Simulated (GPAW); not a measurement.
Crystal: Se.

```xyz
2
Lattice="3.4069 0.0000 0.0000 0.0000 3.4069 0.0000 0.0000 0.0000 3.4069" Properties=species:S:1:pos:R:3 pbc="T T T"
Se    1.6643    1.7012    1.5502
Se    0.0392    0.0023    0.1533
```

This isn't the form of Se at room conditions, which is trigonal, of chains.

The cell isn't the ideal one: a zone-boundary wave of random shape, sigma 0.1 Å.

| Item | Value |
| --- | --- |
| Program | GPAW 26.7.0 |
| Task | relaxation of cell and atoms |
| Functional | PBE |
| Dispersion | D4 |
| Potentials or basis | GPAW PAW data sets (gpaw-data 1.2.1) |
| Cutoff | 600 eV |
| Basis | pw |
| k mesh | 8 × 8 × 8 |
| Occupations | fermi-dirac, width 0.05 eV |
| Spin | no spin polarisation |

At the start: pressure 0.7 GPa; volume 19.77 Å³/atom.

Q: How do energy, volume and symmetry change on relaxing?

A: Over 30 steps the energy falls by 260.6 meV/atom and the volume is 25.66 Å³/atom (+29.8 %); space group C2/m (No. 12, to 0.05 Å).

Step by step:
```
step  energy change (eV)  largest force (eV/Å)  pressure (GPa)  volume (Å³)
   1              0.0000                0.4838            0.72        39.54
   2             -0.0092                0.4742            0.74        39.62
   3             -0.2042                0.3839            6.70        41.98
   4              0.0250                2.4604           17.95        45.34
   5             -0.2897                0.2820            6.75        43.76
   6             -0.3539                0.3638            5.92        45.07
   7             -0.3659                0.5322           -1.56        57.43
   8             -0.4964                0.3304            0.77        51.69
   9             -0.5020                0.1052            1.53        49.85
  10             -0.5056                0.1397            1.01        50.47
  11             -0.5079                0.1253            0.49        50.78
  12             -0.5096                0.1080            0.01        50.87
  13             -0.5104                0.1202           -0.17        50.80
  14             -0.5123                0.1679           -0.41        50.67
  15             -0.5145                0.2048           -0.56        50.54
  16             -0.5167                0.1587           -0.43        50.65
  17             -0.5202                0.0603            0.07        51.07
  18             -0.5204                0.0433            0.01        51.11
  19             -0.5206                0.0348           -0.03        51.11
  20             -0.5210                0.0212           -0.08        51.16
  21             -0.5210                0.0180           -0.07        51.18
  22             -0.5211                0.0140           -0.06        51.20
  23             -0.5212                0.0135           -0.06        51.22
  24             -0.5212                0.0156           -0.07        51.25
  25             -0.5212                0.0165           -0.09        51.27
  26             -0.5212                0.0166           -0.09        51.28
  27             -0.5212                0.0165           -0.10        51.28
  28             -0.5212                0.0163           -0.10        51.30
  29             -0.5212                0.0157           -0.10        51.31
  30             -0.5212                0.0148           -0.09        51.33
```

Final structure:
```
Se
1.0
     3.59868    0.00070   -0.05968
     0.00141    3.59395   -0.05112
    -0.05819   -0.04634    3.97025
Se
2
Cartesian
  1.6978 1.7006 1.3353
  0.0731 0.0736 0.5945
```

Caveat: the real-space grid changes only in steps as the cell moves; the volume moved by over 15 % at a fixed basis, so the end points are rough.

Time and hardware: the PBE+D4 cell relaxation behind this (2 atoms in its input) took 38 min on one thread of Arm Neoverse V1. The host was shared, so the time is rough.
